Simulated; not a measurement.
Space group P4/mmm (No. 123). a = 3.043 Å, b = 3.043 Å, c = 3.394 Å, α = 90.00°, β = 90.00°, γ = 90.00°
```tsv
atom	site	symmetry	x	y	z
Ta	1d	4/mmm	0.5000	0.5000	0.5000
Ru	1a	4/mmm	0.0000	0.0000	0.0000
```

Equation of state of this TaRu structure (not necessarily the ground state), with shape and atoms relaxed at each volume where symmetry leaves them free. It has no gap at any of these volumes. All numbers below come from DFT r2SCAN, scalar-relativistic, plane waves, PAW.

Plane waves to 500 eV, a k mesh through Γ of 14×14×12 on the computed 2-atom cell and Gaussian smearing (0.10 eV); no spin polarisation.

| V (Å³/atom) | E − E(largest V) (meV/atom) | P (GPa) |
| --- | --- | --- |
| 14.773 | 9.62 | 19.08 |
| 15.245 | -30.87 | 8.78 |
| 15.716 | -43.28 | 0.00 |
| 16.188 | -31.80 | -7.48 |
| 16.659 | 0.00 | -13.86 |

Task: Fit a third-order Birch–Murnaghan equation to E(V).

Result: V0 = 15.71 Å³/atom, B0 = 270 GPa, B0' = 4.4.

Spin-orbit coupling is left out, which matters for the bands of heavy elements.

Wall-clock times with 2 atoms in the input, where recorded: r2SCAN fixed-volume relaxation (7 runs), 36 to 82 s each on one thread of Arm Neoverse V2; r2SCAN cell relaxation, 2.9 min on one thread of Arm Neoverse N1. Each time covers all that its run computed. The hosts were shared with other jobs. The program was a development build.
